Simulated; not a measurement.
(100) slab cut from the bulk of In$_{2}$Pt, 15 Å of vacuum:

```yaml
crystal:
  lattice:
    - [4.57978, 0.00000, 0.00000]
    - [0.00000, 4.57978, 0.00000]
    - [0.00000, 0.00000, 26.33438]
  atoms:
    - { symbol: In, position: [0.50000, 0.00000, 0.28480] }
    - { symbol: In, position: [0.00000, 0.50000, 0.28480] }
    - { symbol: Pt, position: [0.50000, 0.50000, 0.34628] }
    - { symbol: In, position: [0.00000, 0.50000, 0.40777] }
    - { symbol: In, position: [0.50000, 0.00000, 0.40777] }
    - { symbol: Pt, position: [0.00000, 0.00000, 0.46926] }
    - { symbol: In, position: [0.50000, 0.00000, 0.53074] }
    - { symbol: In, position: [0.00000, 0.50000, 0.53074] }
    - { symbol: Pt, position: [0.50000, 0.50000, 0.59223] }
    - { symbol: In, position: [0.00000, 0.50000, 0.65372] }
    - { symbol: In, position: [0.50000, 0.00000, 0.65372] }
    - { symbol: Pt, position: [0.00000, 0.00000, 0.71520] }
```

Computed with DFT PBE, scalar-relativistic, plane waves, PAW. Settings: cutoff 420 eV, Γ-centred mesh 8×8×1 on the computed 12-atom cell, Gaussian smearing of 0.10 eV; no spin polarisation. The cell repeats along c with a dipole correction in the vacuum.

This base run converges in 8 iterations with a largest force of 1.352 eV/Å and a work function of 4.51 eV on the top face.

Settings are then changed, some of them on purpose to poor values; changes count from the base run, and γ keeps the base's bulk energy.

(1) What happens with cutoff 550 eV?

(2) What happens with k mesh 12×12×1?

(3) What happens with vacuum of 22 Å?

(4) What happens with functional LDA?

(5) What happens with occupations gaussian 0.01 eV?

Spin-orbit coupling is left out, which matters for the bands of heavy elements.

## Answers

(1) It converges in 8 iterations; ΔE at zero smearing (meV/atom) -1.7, Δφ top (eV) 0.00, largest force (eV/Å) 1.354.

(2) It converges in 8 iterations; ΔE at zero smearing (meV/atom) -0.2, Δγ (J/m²) -0.001, Δφ top (eV) +0.04, largest force (eV/Å) 1.355.

(3) It converges in 8 iterations; ΔE at zero smearing (meV/atom) 0.0, Δγ (J/m²) 0.000, Δφ top (eV) 0.00, largest force (eV/Å) 1.352.

(4) It converges in 8 iterations; Δφ top (eV) +0.37, largest force (eV/Å) 2.172.

(5) It converges in 10 iterations; ΔE at zero smearing (meV/atom) -0.2, Δγ (J/m²) -0.001, Δφ top (eV) -0.01, largest force (eV/Å) 1.350.

Cost: 11 timed runs behind this (inputs of 3 to 12 atoms; 1 unconverged or failed) lasted 5.9 to 42 s of wall time each (median 23 s), on 4 threads of Intel Xeon Platinum 8259CL (Skylake/Cascade Lake). Of these: PBE cell relaxation (3 atoms), 15 s; LDA single point (12 atoms), 23 s; PBE single point (8 runs, 3 to 12 atoms), 5.9 to 42 s each. Launch command: `dft run input.yaml --threads 4 --pin off --max-ram 10240MiB --backend cpu --events-out ev --progress --plain --runs-dir out`. This isn't a like-for-like benchmark. The hosts were shared with other jobs. The program was a development build.
